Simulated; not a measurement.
## LaHg2, one cell by several methods

```
CELL_PARAMETERS angstrom
4.95800 -0.02479 -0.02479
-2.50047 4.30615 -0.00907
-0.01820 -0.01820 3.64000
ATOMIC_POSITIONS crystal
La 0.00000 0.00000 0.00000
Hg 0.33333 0.66667 0.50000
Hg 0.66667 0.33333 0.50000
```

Atoms are numbered in the order listed.

The cell comes from COD entry 1523851, which wasn't checked; take it as a given geometry. The listed cell was then made from it by scaling, straining or moving an atom.

Spin–orbit coupling is left out, though it moves levels of the heavy atoms by tenths of an eV or more.

All numbers are computed: DFT, LDA, PAW with the program's default frozen-core files, scalar-relativistic; DFT, LDA, all-electron PAW with datasets made for the crystal, scalar-relativistic; DFT, LDA, all-electron LAPW, scalar-relativistic.

For PAW: a Γ-centred 8×8×9 k mesh, Fermi–Dirac smearing of 0.08 eV, cutoff 420 eV, no spin polarisation; the PAW files were made with PBE, and the program remakes their frozen cores for this functional. The crystal-made all-electron datasets (AE datasets) take a cutoff of 260 eV at this cell. LAPW targets a basis error of 1 meV/atom. The runs share mesh, smearing and spin set-up. Plane-wave (PAW) pressures include the program's estimate of the Pulay term.

Stress and pressure are positive in compression.

The change that made this cell: equal xy, yz and zx engineering shear strains of -1 %.

No spin–orbit coupling: at heavy atoms the gradients can be off by tens of per cent for that reason.

In a metal, gradients converge slowly with the k mesh: the values move by tens of per cent from one mesh to another, at times in sign, so only the comparison on one mesh counts.

| quantity | PAW | AE datasets | LAPW |
| --- | --- | --- | --- |
| pressure (GPa) | -2.99 | -2.97 | -2.98 |
| stress xx (GPa) | -2.69 | -2.67 | -2.68 |
| stress zz (GPa) | -3.58 | -3.57 | -3.57 |
| stress yz (GPa) | 0.21 | 0.21 | 0.21 |
| stress xz (GPa) | 0.21 | 0.21 | 0.21 |
| stress xy (GPa) | 0.39 | 0.39 | 0.39 |
| force on Hg2, x (eV/Å) | 0.022 | 0.022 | 0.022 |
| largest principal field gradient Vzz at La1 (10²¹ V/m²) | 7.01 | 7.05 | – |
| largest principal field gradient Vzz at Hg2 (10²¹ V/m²) | 27.86 | 27.77 | – |

PAW's pressure differs from the LAPW value by -0.02 GPa.

Timing: 3 timed runs behind this (inputs of 3 atoms) needed 33 s to 6.1 min of wall time each, on one thread of Intel Xeon Platinum 8488C (Sapphire Rapids). Launch command: `dft run input.yaml --threads 1 --pin off --max-ram 4096MiB --backend cpu --events-out ev --progress --plain --runs-dir out`. The hosts were shared with other jobs. The program was a development build.
